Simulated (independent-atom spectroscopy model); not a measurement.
# Microprobe k-ratios of KErO₂

Material: KErO₂, density 6.273 g/cm³ (from a cell in the Crystallography Open Database). Simulated microprobe data: single-scattering Monte Carlo (8000 tracks, Dirac elastic cross sections, Joy-Luo stopping), k-ratios against notional pure-element standards, absorption on the way out, no fluorescence or Coster-Kronig feeding. H to Be give no line. Absorption of lines under 1 keV comes from tables that are poor there, so their k-ratios are uncertain by tens of per cent; lines near an edge of the matrix are ill-defined too.

Input settings:

```yaml
task: "epma"
elements: ["K", "Er", "O"]
counts: [1, 1, 2]
density: 6.273   # g/cm^3
beam_energy: 20.0   # keV
take_off_angle: 40   # deg
```

Beam 20 keV at normal incidence, take-off angle 40°.

```
 line  mass share (%)  k-ratio  k / mass fraction  escaping fraction  mean depth (nm)
 K Kα            16.4    0.142               0.87               0.71              430
Er Lα            70.2    0.616               0.88               0.94              350
 O Kα            13.4   0.0365               0.27               0.11              490
```

Run: 2.6 s of CPU time on 1 thread of Intel(R) Xeon(R) Processor @ 2.60GHz (shared host), peak memory 0.87 GiB. The time includes the standards where they had not yet been cached.
